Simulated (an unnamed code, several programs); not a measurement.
BaZn2P2 (started from an entry of an open crystallographic database), relaxed with r2SCAN in the unnamed code (plane waves, PAW): the symmetry is I4/mmm (No. 139, tetragonal); a = 4.001 Å, c = 13.286 Å in the conventional setting, 21.27 Å³ an atom. Ba has 8 P at 3.40 Å; Zn has 4 P at 2.47 Å; P has 4 Zn at 2.47 Å and 4 Ba at 3.40 Å. The cell was then scaled with its shape and fractional coordinates held, which makes it stiffer than a relaxed compression. The values are computed, spin-unpolarised, and not measurements.

```csv
V (Å³/atom),E (meV/atom)
19.994,18.47
20.632,4.38
21.270,0.00
22.546,14.89
```

(1) Pass a cubic E = c₀ + c₁u + c₂u² + c₃u³, with u = V − 21.111 Å³, through these points.

(2) Where is the minimum, and what bulk modulus follows?

(3) Predict the energy and the pressure at the withheld volume, 21.908 Å³.

## Answers

(1) c₀ = 0.26, c₁ = -3.296, c₂ = 10.664, c₃ = -0.8792 (meV and Å³).

(2) dE/du = 0 at u = +0.158, so V₀ = 21.27 Å³. B = V₀ d²E/dV² = 21.27 × (2c₂ + 6c₃u) = 21.27 × 20.497 = 436 meV/Å³, and 1 meV/Å³ is 0.16022 GPa: 70 GPa. A third-order Birch-Murnaghan fit to all five points gives 21.27 Å³ and 69 GPa.

(3) With u = +0.797: E ≈ 3.96 meV and P = −dE/dV ≈ -1.93 GPa. The run gives 3.91 meV and, from its stress, -1.92 GPa.

Time and hardware: 5 of the runs behind this (r2SCAN single point; inputs of 5 atoms) took 15 to 16 s of wall time each (median 16 s), on 2 threads of Arm Neoverse V1. Launch command: `dft run input.yaml --threads 2 --pin off --max-ram 3686MiB --backend cpu --events-out ev --progress --plain --runs-dir out`. The hosts were shared, and the unnamed code was a development build.
